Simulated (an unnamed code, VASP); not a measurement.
**One calculation of GaSb, two programs**

File INCAR:

```
AGGAC = 0.0 ; ALDAC = 0.0
ALGO = Normal ; EDIFF = 1E-7
EDIFFG = -0.01 ; ENCUT = 600
GGA = PE ; IBRION = 2
ISIF = 3 ; ISMEAR = -1
LASPH = T ; LCHARG = F
LREAL = F ; LWAVE = F
NELM = 80 ; NSW = 60
PREC = Accurate ; SIGMA = 0.05
```

The input KPOINTS:

```
k-points
0
Gamma
  8 8 8
```

The input POSCAR:

```
GaSb
1.0
    0.0000000000      3.0590000000      3.0590000000
    3.0590000000      0.0000000000      3.0590000000
    3.0590000000      3.0590000000      0.0000000000
Sb Ga
1 1
Direct
    0.7500000000      0.7500000000      0.7500000000
    0.0000000000      0.0000000000      0.0000000000
```

Contents of input.yaml:

```yaml
crystal:
  lattice:
    - [0.0, 3.059, 3.059]
    - [3.059, 0.0, 3.059]
    - [3.059, 3.059, 0.0]
  atoms:
    - { symbol: Sb, position: [0.75, 0.75, 0.75] }
    - { symbol: Ga, position: [0.0, 0.0, 0.0] }
hamiltonian:
  xc: { exchange: pbe, correlation: none }
  pseudopotentials: { kind: paw }
kpoints:
  mp_grid: { grid: [8, 8, 8] }
scf:
  occupations: { method: fermi_dirac, width: 0.05 }
output:
  forces: true
  stress: true
relax:
  f_tol: 0.01
  max_steps: 40
  cell: { stress_tol: 0.05 }
```

Alike in both runs: task relaxation of cell and atoms; functional PBE exchange alone; k mesh 8 × 8 × 8; occupations fermi-dirac, width 0.05 eV; no spin polarisation.

```csv
,VASP,unnamed code
version,VASP 6.6.1,unnamed code
potentials or method,"VASP PAW PBE potentials, release 64 (Sb, Ga_d)",unnamed-code PAW
plane-wave cutoff (eV),600,420
valence electrons in the cell,18,28
```

VASP gave:

* relaxed volume (Å³/atom): 36.53
* relaxed cell length with the largest relative difference (Å): 4.692
* energy change over the relaxation (meV/atom): -200

Which values does the unnamed code return?

Relaxed volume (Å³/atom): 36.32; relaxed cell length with the largest relative difference (Å): 4.683; energy change over the relaxation (meV/atom): -195.

The two sets of potentials don't hold the same shells in valence.

Caveats: the volume moved by over 15 %; the volume moved by +28 % from the deposited cell, more than functionals usually miss (VASP); this crystal is a semiconductor, whose small gap the functional closes, so the metal is an error of the method (VASP); the plane-wave basis is chosen anew once the cell has moved, so the energies of steps on either side of that aren't comparable (unnamed code); the volume moved by +27 % from the deposited cell, more than functionals usually miss (unnamed code); the PAW data sets come from PBE, with cores solved anew for the run's functional, which leaves a small shift of forces and pressure (unnamed code). Zero-point motion and thermal expansion aren't in these numbers. Spin-orbit coupling is left out, which matters for the levels of Sb.

Time and hardware:

|  | VASP | unnamed code |
| --- | --- | --- |
| wall time | not given | 14 s |
| run on | 1 core | 2 threads |
| processor | AMD EPYC 9R45 (Zen 5) | Arm Neoverse V2 |
| launch command | `mpirun -np 1 vasp_std > vasp.out` | `dft run input.yaml --threads 2 --pin off --max-ram 5120MiB --backend cpu --events-out ev --progress --plain --runs-dir out` |

Each run was timed once on a shared host, so it is rough. The unnamed code's time covers its whole relaxation, of 8 steps. The unnamed code was a development build. These times show the scale of the cost.
